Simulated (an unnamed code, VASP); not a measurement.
## HgS (Cinnabar): VASP beside the unnamed code

```xyz
6
Lattice="4.1450 0.0000 0.0000 -2.0725 3.5897 0.0000 0.0000 0.0000 9.4960" Properties=species:S:1:pos:R:3 pbc="T T T"
Hg    0.5866    1.0143   -0.0021
Hg   -1.4823    2.5807    3.1625
Hg    2.9794   -0.0411    6.3287
S     1.0156    1.7760    4.7805
S    -1.0294    1.6871    7.8844
S     2.0059    0.0129    1.6194
```

Change from the starting cell: atoms moved at random, drawn with an rms of 0.05 Å.

Alike in both runs: task single point; functional PBE; k mesh 8 × 8 × 3; occupations fermi-dirac, width 0.05 eV; no spin polarisation.

|  | VASP | unnamed code |
| --- | --- | --- |
| version | VASP 6.6.1 | unnamed code |
| potentials or method | VASP PAW PBE potentials, release 64 (Hg, S) | unnamed-code PAW |
| plane-wave cutoff (eV) | 520 | 420 |
| valence electrons in the cell | 54 | 78 |

|  | VASP | unnamed code | unnamed code less VASP |
| --- | --- | --- | --- |
| gap on the k mesh at the Fermi level (eV) | 1.39 | 1.37 | -0.019 |
| least direct gap on the mesh (eV) | 1.43 | 1.42 | -0.017 |
| pressure (GPa) | 4.8 | 4.3 | -0.47 |
| largest component of the traceless stress (GPa) | 0.82 | 0.74 | -0.080 |
| rms of the force components (eV/Å) | 0.394 | 0.370 | -0.0235 |

Atom by atom the forces differ by 0.036 eV/Å (rms over components). The two sets of potentials don't hold the same shells in valence.

Caveats: spin-orbit coupling is left out, which moves the levels of the heavy elements; an odd mesh through Γ misses points on the zone boundary, where band edges often lie (VASP); odd divisions of the mesh miss points on the zone boundary, where band edges often lie, so the gap on the mesh can be too wide (unnamed code).

Run times:

- unnamed code: 18 s of wall time on 2 threads of an Arm Neoverse V2, started by `dft run input.yaml --threads 2 --pin off --max-ram 5120MiB --backend cpu --events-out ev --progress --plain --runs-dir out`.

Each time is that of a single run on a shared host, so it is rough. A time includes anything else that the run computed. The unnamed code was a development build.
